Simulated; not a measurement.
# TiMo (Cmmm): notebook

Runs on TiMo. Level: r2SCAN. Tasks: single point, equation of state.

All numbers are computed with an electronic-structure code; they aren't measurements. Logs are shortened: lines on timing, memory, paths and dates and some standing lists are left out, and cuts for length are marked.

## (1) The crystal as given

It takes space group Cmmm (No. 65, orthorhombic). Conventional cell: a = 3.187 Å, b = 4.721 Å, c = 4.251 Å, α = 90.00°, β = 90.00°, γ = 90.00°. Mo (site symmetry mmm) has 4 Ti at 2.66 Å and 4 Mo at 2.85 Å as nearest neighbours. Ti (site symmetry mmm) has 4 Mo at 2.66 Å and 4 Ti at 2.85 Å as nearest neighbours.

The cell comes from a database or a generator and needn't be the stable form of this composition.

## (2) Single point, r2SCAN, 15.03 Å³/atom (volume scaled by 0.94)

input.yaml

```yaml
crystal:
  lattice:
    - [1.5610409944, -2.3122374295, 0.0]
    - [1.5610409944, 2.3122374295, 0.0]
    - [0.0, 0.0, 4.1639477367]
  atoms:
    - { symbol: Mo, position: [0.0, 0.0, 0.0] }
    - { symbol: Ti, position: [0.5, 0.5, 0.5] }
hamiltonian:
  xc: r2scan
  pseudopotentials: { kind: paw }
kpoints:
  mp_grid: { grid: [10, 10, 6] }
scf:
  occupations: { method: fermi_dirac, width: 0.05 }
output:
  forces: true
  stress: true
  eigenvalues: true
```

Potentials or basis: built-in PAW.

Command:

```sh
dft run input.yaml --threads 2 --pin off --max-ram 5632MiB --backend cpu --events-out ev --progress --plain --runs-dir out
```

The log of the run:

```text
Warning: RAYON_NUM_THREADS=2 ignored (pool sized by the plan → 2); use --threads N
Engine: dft, aarch64-unknown-linux-gnu
Pseudopotentials: kind: paw
Pseudopotential: Mo, paw, valence charge 14, recommended cutoff 500 eV (meta_gga), Mo.paw
Pseudopotential: Ti, paw, valence charge 12, recommended cutoff 500 eV (meta_gga), Ti.paw
Functional definition: r2SCAN
  parameter k0 = 0.174
  parameter k1 = 0.065
  parameter a1 = 4.9479
  exchange = r2scan_x(k0 = k0, k1 = k1, a1 = a1)
  correlation = r2scan_c
Crystal: 2 atoms, lattice volume = 30.060 Å³
Basis set: ecut = 500 eV, 759 PW (Γ), exchange–correlation on 96×96×128 points (64 copies of the dense FFT grid, shifted against one another)
Bands: 17, of which v1, the nominal top of the filled ones, is band 13 counted from 1 (12 counted from 0)
Symmetry: 8 space group operations
Space group: Cmmm (ITA 65), of the structure as read, at distance tolerance 3.1e-5 Å
k-points: 124 of 600
Non-local potential: Mo, projectors of the file, l = 0: 3, l = 1: 2, l = 2: 2, l = 3: 1
Non-local potential: Ti, projectors of the file, l = 0: 3, l = 1: 2, l = 2: 3, l = 3: 1
PAW form: soft (Blöchl's): semilocal exchange-correlation on the pseudo side does not see the compensation charge
PAW frozen core: Mo, regenerated for the run's functional (the file was generated under x = pbe(κ = 0.804, μ = 0.2195149727645171), c = pbe(β = 0.06672455060314922))
PAW frozen core: Ti, regenerated for the run's functional (the file was generated under x = pbe(κ = 0.804, μ = 0.2195149727645171), c = pbe(β = 0.06672455060314922))
PAW one-centre angular grid: Mo, 590 points (default); XC on 160 Gauss nodes
PAW one-centre angular grid: Ti, 590 points (default); XC on 160 Gauss nodes
Initial density: superposition of atomic densities (neutral atoms: chi_scale 0, normalization atom), corrected by the library's trained network
Initial wavefunctions: pseudopotential atomic-orbital guess
Functional: x = r2scan, c = r2scan; τ floored in thin density (d = 2e-4 eV/Å³)
SCF iter   1: F=—  HF=-7472.051344 eV  |F-HF|=—  |Δ(HF+E_count)|=         —  Δρ=1.97e-2  dr2=2.01e-1  dr2_τ=2.94e-2  ethr=1.77e-3  ⟨swp⟩=4.7  Hψ=8902  notcnv=0
preconditioner: auto → none  [metal: Δε(μ)=0.016 eV  Ē_g=4.594 eV  σ=0.050 eV  W_gap=0.08  n_scr=6 (ndim 8)  ℏωp=21.4 eV  f_vac=0.000  D(μ)=1.77/eV (n_scr^D=22)  sad-step TF]
SCF iter   2: F=—  HF=-7472.074840 eV  |F-HF|=—  |Δ(HF+E_count)|=   2.35e-2  Δρ=9.68e-3  dr2=3.75e-2  dr2_τ=9.97e-3  ethr=7.72e-4  ⟨swp⟩=2.0  Hψ=3549  notcnv=0  defer=1
SCF iter   3: F=—  HF=-7472.073751 eV  |F-HF|=—  |Δ(HF+E_count)|=   1.09e-3  Δρ=3.47e-3  dr2=4.93e-3  dr2_τ=3.90e-4  ethr=1.44e-4  ⟨swp⟩=2.2  Hψ=3157  notcnv=0  defer=1
SCF iter   4: F=—  HF=-7472.074216 eV  |F-HF|=—  |Δ(HF+E_count)|=   4.65e-4  Δρ=2.22e-3  dr2=2.57e-3  dr2_τ=2.31e-4  ethr=1.90e-5  ⟨swp⟩=2.0  Hψ=2695  notcnv=0  defer=1
SCF iter   5: F=—  HF=-7472.074179 eV  |F-HF|=—  |Δ(HF+E_count)|=   3.71e-5  Δρ=1.01e-3  dr2=3.53e-4  dr2_τ=7.31e-6  ethr=9.90e-6  ⟨swp⟩=1.1  Hψ=2120  notcnv=0  defer=1
SCF iter   6: F=—  HF=-7472.074208 eV  |F-HF|=—  |Δ(HF+E_count)|=   2.97e-5  Δρ=3.49e-4  dr2=4.74e-5  dr2_τ=1.01e-6  ethr=1.36e-6  ⟨swp⟩=1.6  Hψ=2206  notcnv=0  defer=1
SCF iter   7: F=—  HF=-7472.074213 eV  |F-HF|=—  |Δ(HF+E_count)|=   4.20e-6  Δρ=5.36e-5  dr2=8.32e-7  dr2_τ=1.76e-8  ethr=1.82e-7  ⟨swp⟩=1.9  Hψ=2344  notcnv=0  defer=1
SCF iter   8: F=-7472.074213 eV  HF=-7472.074213 eV  |F-HF|=8.11e-9  |Δ(HF+E_count)|=   1.70e-7  Δρ=6.10e-6  dr2=1.36e-8  dr2_τ=9.46e-10  ethr=3.85e-10  ⟨swp⟩=3.0  Hψ=8114  notcnv=0
the search or the solves at the SCF's close seem to have found levels that the self-consistency loop had missed (the run counts 2). By its estimate they hold under 1e-12 electrons; where the run keeps them, the occupations were computed again with them
SCF 1 converged in 8 iterations: F = -7472.074213 eV  dr2 = 1.36e-8
SCF converged after 8 iterations
Free energy (F): -7472.074213 eV
Harris-Foulkes:  -7472.074213 eV  (|F-HF|=8.11e-9)
Internal energy: -7472.058435 eV  (E = F + TS)
E sigma→0 (E₀):  -7472.066324 eV
Entropy (-TS):   -0.015778 eV (-7.889 meV/atom)
Fermi energy:    18.433730 eV
--- Per-component energies (eV) ---
  E_band       = -199.216231
  E_kinetic    = 718.948125
  E_local      = -1503.788757  (includes V_loc(G=0)·N_el)
  E_nonlocal   = 151.247038
  E_hartree    = 563.247276
  E_xc         = -273.149797
  E_vxc        = -391.972439  (∫ρ·V_xc dr)
  E_paw        = -4275.190231  (= ΣΔE_a)
  E_vpaw       = -326.617258  (= ΣTr[D̂ρ^β])
  E_aug_tail   = 0.000101  (compensation charges beyond the density's cutoff)
  E_vtau       = 26.472228  (kinetic-family band-sum trace: ∫τ·v_τ [+ j·A + Jᵃ·Aᵃ] dr)
  E_ewald      = -2852.897528
  E_core_change = -0.474661  (= ΣΔE_core)
  E_smearing   = -0.015778  (= −TS)
  E_closure    = -0.000000  (closes the sum)
  Σ components = -7472.074213   (vs F -7472.074213, Δ=0.00e0)
--- Forces (eV/Å), atoms counted from 1 ---
  atom   1  Mo     0.00000000     0.00000000     0.00000000
  atom   2  Ti    -0.00000000     0.00000000     0.00000000
  max |Σ_I F_I| component: 5.92e-30 eV/Å
--- Stress (GPa, compression-positive) ---
       10.798070       0.000000       0.000000
        0.000000       9.076953       0.000000
        0.000000       0.000000      10.823816
  P = ⅓ Tr σ = 10.2329 GPa (102.329 kbar)
--- Band table (eV; the first three rows and the last of 124) ---
  k-point 0: bands = ["-43.7301", "-40.1612", "-17.4507", "-16.7357", "-16.4965", "-15.0884", "-15.0576", "-15.0284", "11.6108", "14.1667", "16.4833", "17.8887", "18.4499", "19.7182", "21.2035", "21.2130", "21.4745"]
  k-point 1: bands = ["-43.7279", "-40.1649", "-17.3865", "-16.7220", "-16.4963", "-15.1379", "-15.1060", "-15.0283", "11.9483", "14.2921", "16.5878", "18.2005", "18.5626", "19.5315", "20.3357", "21.1389", "21.3679"]
  k-point 2: bands = ["-43.7236", "-40.1722", "-17.2428", "-16.6938", "-16.4959", "-15.3137", "-15.1421", "-15.0282", "12.8308", "14.4875", "16.8402", "18.5671", "19.0894", "19.1207", "19.2542", "20.4947", "21.0149"]
  k-point 123: bands = ["-43.5254", "-40.0364", "-17.5900", "-17.0753", "-16.9614", "-15.7302", "-15.4104", "-15.2804", "14.7848", "15.3099", "16.6555", "17.1317", "18.4509", "19.7120", "19.8564", "20.6457", "22.9696"]
```

Wall time 5.1 s (2 threads of Arm Neoverse V2, shared host); peak memory 0.44 GiB.

What came out:

* Free energy: -7472.0742 eV
* Pressure: 10.2 GPa
* Band gap on the k mesh: none (metal or under the smearing width)

Caveat: the PAW data sets come from PBE, with cores solved anew for the run's functional, which leaves a small shift of forces and pressure.

## (3) Single point, r2SCAN, 15.35 Å³/atom (volume scaled by 0.96)

input.yaml: that of step 2 with these lines changed.

```diff
@@ -2,5 +2,5 @@
   lattice:
-    - [1.5610409944, -2.3122374295, 0.0]
-    - [1.5610409944, 2.3122374295, 0.0]
-    - [0.0, 0.0, 4.1639477367]
+    - [1.5720346031, -2.3285213281, 0.0]
+    - [1.5720346031, 2.3285213281, 0.0]
+    - [0.0, 0.0, 4.1932722785]
   atoms:
@@ -19 +19,5 @@
   eigenvalues: true
+  write_density: true
+  write_potential: true
+  elf: true
+  volumetric_format: npy
```

Potentials or basis: built-in PAW.

Command:

```sh
dft run input.yaml --threads 2 --pin off --max-ram 5632MiB --backend cpu --events-out ev --progress --plain --runs-dir out
```

Wall time 4.8 s (2 threads of Arm Neoverse V2, shared host); peak memory 0.44 GiB.

The run converged. Its results:

| Item | Value |
| --- | --- |
| Free energy | -7472.1061 eV |
| Pressure | 5.8 GPa |
| Band gap on the k mesh | none (metal or under the smearing width) |

Caveat: the PAW data sets come from PBE, with cores solved anew for the run's functional, which leaves a small shift of forces and pressure.

## (4) Single point, r2SCAN, 15.67 Å³/atom (volume scaled by 0.98)

input.yaml

```yaml
crystal:
  lattice:
    - [1.5828765636, -2.3445806034, 0.0]
    - [1.5828765636, 2.3445806034, 0.0]
    - [0.0, 0.0, 4.2221923116]
  atoms:
    - { symbol: Mo, position: [0.0, 0.0, 0.0] }
    - { symbol: Ti, position: [0.5, 0.5, 0.5] }
hamiltonian:
  xc: r2scan
  pseudopotentials: { kind: paw }
kpoints:
  mp_grid: { grid: [10, 10, 6] }
scf:
  occupations: { method: fermi_dirac, width: 0.05 }
output:
  forces: true
  stress: true
  eigenvalues: true
```

Command:

```sh
dft run input.yaml --threads 2 --pin off --max-ram 5632MiB --backend cpu --events-out ev --progress --plain --runs-dir out
```

Run time: 4.2 s. Hardware: 2 threads of Arm Neoverse V2, shared host; peak memory 0.43 GiB.

It converged, with:

* Free energy: -7472.1210 eV
* Pressure: 1.7 GPa
* Band gap on the k mesh: none (metal or under the smearing width)

Caveat: the PAW data sets come from PBE, with cores solved anew for the run's functional, which leaves a small shift of forces and pressure.

## (5) Single point, r2SCAN, 15.99 Å³/atom

input.yaml: that of step 4 with these lines changed.

```diff
@@ -2,5 +2,5 @@
   lattice:
-    - [1.5828765636, -2.3445806034, 0.0]
-    - [1.5828765636, 2.3445806034, 0.0]
-    - [0.0, 0.0, 4.2221923116]
+    - [1.593572, -2.3604228448, 0.0]
+    - [1.593572, 2.3604228448, 0.0]
+    - [0.0, 0.0, 4.2507215034]
   atoms:
```

Command:

```sh
dft run input.yaml --threads 2 --pin off --max-ram 5632MiB --backend cpu --events-out ev --progress --plain --runs-dir out
```

It took 4 s on 2 threads of Arm Neoverse V2, shared host; peak memory 0.45 GiB.

The run converged. Its results:

```
Free energy            : -7472.1204 eV
Pressure               : -2.0 GPa
Band gap on the k mesh : none (metal or under the smearing width)
```

Caveat: the PAW data sets come from PBE, with cores solved anew for the run's functional, which leaves a small shift of forces and pressure.

## (6) Single point, r2SCAN, 16.31 Å³/atom (volume scaled by 1.02)

input.yaml: that of step 5 with these lines changed.

```diff
@@ -2,5 +2,5 @@
   lattice:
-    - [1.593572, -2.3604228448, 0.0]
-    - [1.593572, 2.3604228448, 0.0]
-    - [0.0, 0.0, 4.2507215034]
+    - [1.6041257645, -2.3760552397, 0.0]
+    - [1.6041257645, 2.3760552397, 0.0]
+    - [0.0, 0.0, 4.2788727973]
   atoms:
@@ -19 +19,5 @@
   eigenvalues: true
+  write_density: true
+  write_potential: true
+  elf: true
+  volumetric_format: npy
```

Potentials or basis: built-in PAW.

Command:

```sh
dft run input.yaml --threads 2 --pin off --max-ram 5632MiB --backend cpu --events-out ev --progress --plain --runs-dir out
```

Run time: 5.1 s. Hardware: 2 threads of Arm Neoverse V2, shared host; peak memory 0.44 GiB.

The run converged. Its results:

```
Free energy            : -7472.1058 eV
Pressure               : -5.3 GPa
Band gap on the k mesh : none (metal or under the smearing width)
```

Caveat: the PAW data sets come from PBE, with cores solved anew for the run's functional, which leaves a small shift of forces and pressure.

## (7) Single point, r2SCAN, 16.63 Å³/atom (volume scaled by 1.04)

input.yaml

```yaml
crystal:
  lattice:
    - [1.6145424575, -2.3914846022, 0.0]
    - [1.6145424575, 2.3914846022, 0.0]
    - [0.0, 0.0, 4.3066584642]
  atoms:
    - { symbol: Mo, position: [0.0, 0.0, 0.0] }
    - { symbol: Ti, position: [0.5, 0.5, 0.5] }
hamiltonian:
  xc: r2scan
  pseudopotentials: { kind: paw }
kpoints:
  mp_grid: { grid: [10, 10, 6] }
scf:
  occupations: { method: fermi_dirac, width: 0.05 }
output:
  forces: true
  stress: true
  eigenvalues: true
```

Command:

```sh
dft run input.yaml --threads 2 --pin off --max-ram 5632MiB --backend cpu --events-out ev --progress --plain --runs-dir out
```

Wall time 5.2 s (2 threads of Arm Neoverse V2, shared host); peak memory 0.45 GiB.

It converged, with:

* Free energy: -7472.0783 eV
* Pressure: -8.4 GPa
* Band gap on the k mesh: none (metal or under the smearing width)

Caveat: the PAW data sets come from PBE, with cores solved anew for the run's functional, which leaves a small shift of forces and pressure.

## (8) Single point, r2SCAN, 16.95 Å³/atom (volume scaled by 1.06)

input.yaml: that of step 7 with these lines changed.

```diff
@@ -2,5 +2,5 @@
   lattice:
-    - [1.6145424575, -2.3914846022, 0.0]
-    - [1.6145424575, 2.3914846022, 0.0]
-    - [0.0, 0.0, 4.3066584642]
+    - [1.6248264447, -2.4067173989, 0.0]
+    - [1.6248264447, 2.4067173989, 0.0]
+    - [0.0, 0.0, 4.3340901494]
   atoms:
```

Command:

```sh
dft run input.yaml --threads 2 --pin off --max-ram 5632MiB --backend cpu --events-out ev --progress --plain --runs-dir out
```

Run time: 4.2 s. Hardware: 2 threads of Arm Neoverse V2, shared host; peak memory 0.45 GiB.

Results (log left out):

```yaml
Free_energy: -7472.0393 eV
Pressure: -11.1 GPa
Band_gap_on_the_k_mesh: none (metal or under the smearing width)
```

Caveat: the PAW data sets come from PBE, with cores solved anew for the run's functional, which leaves a small shift of forces and pressure.

## (9) Equation of state, r2SCAN

Potentials or basis: built-in PAW.

This step only gathers the single runs of the series.

What came out:

```yaml
Equilibrium_volume: 15.82 Å³/atom
Bulk_modulus_at_fixed_shape_and_positions: 183 GPa
Pressure_derivative_of_the_bulk_modulus: 3.7
```

Energy against volume, from the lowest point:
```tsv
volume (Å³/atom)	energy (meV/atom)
15.030	23.37
15.350	7.45
15.669	0.00
15.989	0.28
16.309	7.59
16.629	21.30
16.948	40.83
```

Caveat: the cell was scaled at fixed shape and fractional positions, which overstates the stiffness of a crystal with free parameters, most of all of layers and chains; the PAW data sets were made with another functional, which shifts forces and pressure a little.
